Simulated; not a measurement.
**TlCrTe2 under changes of volume**

One of the cells (29.069 Å³/atom); the others are scaled copies at fixed shape and fractional positions:

```xyz
4
Lattice="4.1098 0.0000 0.0000 -2.0549 3.5592 0.0000 0.0000 0.0000 7.9489" Properties=species:S:1:pos:R:3 pbc="T T T"
Tl    0.0000    0.0000    0.0000
Te    0.0000    2.3728    2.5174
Te    2.0549    1.1864    5.4315
Cr    0.0000    0.0000    3.9744
```

The cell comes from a database or a generator and needn't be the stable form of this composition.

* Program: an electronic-structure code
* Functional: PBE
* Potentials or basis: built-in PAW
* Cutoff: 420 eV (not typed: the program's choice for these potentials)
* k mesh: 8 × 8 × 4
* Occupations: fermi-dirac, width 0.05 eV
* Spin: collinear spin, ferromagnetic start
* Starting moments: [0.0, 0.0, 0.0, 3.0] μB

```tsv
volume (Å³/atom)	energy over the lowest point (meV/atom)	pressure (GPa)	moment (μB per cell)	largest force (eV/Å)
27.325	14.79	3.0	3.03	0.068
27.906	?	?	?	?
28.487	1.19	0.8	3.04	0.102
29.069	0.00	-0.1	3.04	0.175
29.650	1.94	-0.9	3.05	0.242
30.231	6.67	-1.7	3.05	0.304
30.813	13.94	-2.3	3.05	0.362
```

Task: What does the run at 27.906 Å³/atom give?

Result: Energy over the lowest point 5.97 meV/atom; pressure 1.8 GPa; moment 3.03 μB per cell; largest force 0.020 eV/Å.

Worked out: A Birch-Murnaghan fit of order 3 (a polynomial in V^(-2/3)) to the other rows has its minimum at 28.99 Å³/atom with B0 = V·E''(V) = 44 GPa and B' = 5.0 at fixed shape and positions, which overstates the stiffness. It gives 5.98 meV/atom at 27.906 Å³/atom, against the run's 5.97, and -dE/dV = 1.9 GPa, against 1.8. A straight line through the other rows of the moment, of slope 0.00614 μB per Å³/atom, gives 3.03 μB, against the run's 3.03.

Energies are extrapolated to zero smearing.

Caveats: a cell with one magnetic atom can't hold antiferromagnetic order, which such compounds often take.

Timing: 7 timed runs behind this (PBE single point; inputs of 4 atoms) took 12 to 17 s of wall time each (median 13 s), on 2 threads of Arm Neoverse V1. Launch command: `dft run input.yaml --threads 2 --pin off --max-ram 5120MiB --backend cpu --events-out ev --progress --plain --runs-dir out`. The hosts were shared, so the times are rough. The program was a development build.
